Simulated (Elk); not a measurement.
# InAs: changing the functional

It takes space group F-43m (No. 216, cubic). The conventional cell has a = 6.036 Å, b = 6.036 Å, c = 6.036 Å, α = 90.00°, β = 90.00°, γ = 90.00°. Around In (site symmetry -43m) lie 4 As at 2.61 Å. As (site symmetry -43m) is surrounded by 4 In at 2.61 Å.

Kept alike: task band structure; k mesh 8 × 8 × 8; occupations fermi-dirac, width 0.05 eV; no spin polarisation. Program: Elk, all-electron APW+lo. The mesh is that of the run's cell of 2 atoms. No spin-orbit coupling.

```csv
functional,band gap (eV)
LDA,0.05 or less
PBEsol,0.05 or less
TB-mBJ,0.803
```

Spin-orbit coupling, left out here, moves the band edges of heavy atoms and can close or invert small gaps. Gaps are the smaller of the mesh's and the band path's.

The band gap runs from 0.05 or less (LDA; PBEsol) to 0.803 eV (TB-mBJ). Measured: 0.42 eV (pmc:5059786, doi:10.1039/c6tc02293f); nearest TB-mBJ, 0.383 eV off. The runs are for a static lattice.

Wall times with 2 atoms in the input: PBEsol band structure, 35 s; LDA band structure, 36 s; TB-mBJ band structure, 3.5 min. They ran on 4 threads of Intel Xeon at 2.5 GHz (Skylake/Cascade Lake). Each time covers all that its run computed. The hosts were shared with other jobs, which can slow a run.
